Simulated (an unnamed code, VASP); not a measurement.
# One calculation of Si2Ru, two programs

```
CELL_PARAMETERS angstrom
2.89906 0.00000 0.00000
0.00000 2.89906 0.00000
0.00000 0.00000 5.31439
ATOMIC_POSITIONS crystal
Ru 0.00000 0.00000 0.00000
Si 0.50000 0.50000 0.27949
Si 0.50000 0.50000 0.72051
```

Change from the starting cell: volume scaled by 1.02.

Alike in both runs: task single point; functional r2SCAN; k mesh 9 × 9 × 5; occupations fermi-dirac, width 0.05 eV; no spin polarisation.

```csv
,VASP,unnamed code
version,VASP 6.6.1,unnamed code
potentials or method,"VASP PAW PBE potentials, release 64 (Ru_pv, Si)",unnamed-code PAW
plane-wave cutoff (eV),520,500
valence electrons in the cell,22,24
```

The unnamed code gave:

```
gap on the k mesh at the Fermi level (eV)       : none
pressure (GPa)                                  : -7.7
largest component of the traceless stress (GPa) : 0.72
rms of the force components (eV/Å)              : 0.183
```

Task: Estimate VASP's values.

Result: gap on the k mesh at the Fermi level (eV): none; pressure (GPa): -7.4; largest component of the traceless stress (GPa): 0.91; rms of the force components (eV/Å): 0.165.

Atom by atom the forces differ by 0.018 eV/Å (rms over components). A gap of «none» marks a metal or a gap that the smearing closes. The two sets of potentials don't hold the same shells in valence.

Caveats: the PAW data sets were made with another functional, which shifts forces and pressure a little (VASP); the PAW data sets come from PBE, with cores solved anew for the run's functional, which leaves a small shift of forces and pressure (unnamed code).

Cost of the runs:

|  | VASP | unnamed code |
| --- | --- | --- |
| wall time | not given | 3 s |
| run on | 1 core | 1 thread |
| processor | Intel Xeon Platinum 8488C (Sapphire Rapids) | Intel Xeon at 2.3 GHz |
| launch command | `mpirun -np 1 vasp_std > vasp.out` | `dft run input.yaml --threads 1 --pin off --max-ram 3584MiB --backend cpu --events-out ev --progress --plain --runs-dir out` |

Each run was timed once on a shared host, so it is rough. A time includes anything else that the run computed. The unnamed code was a development build.
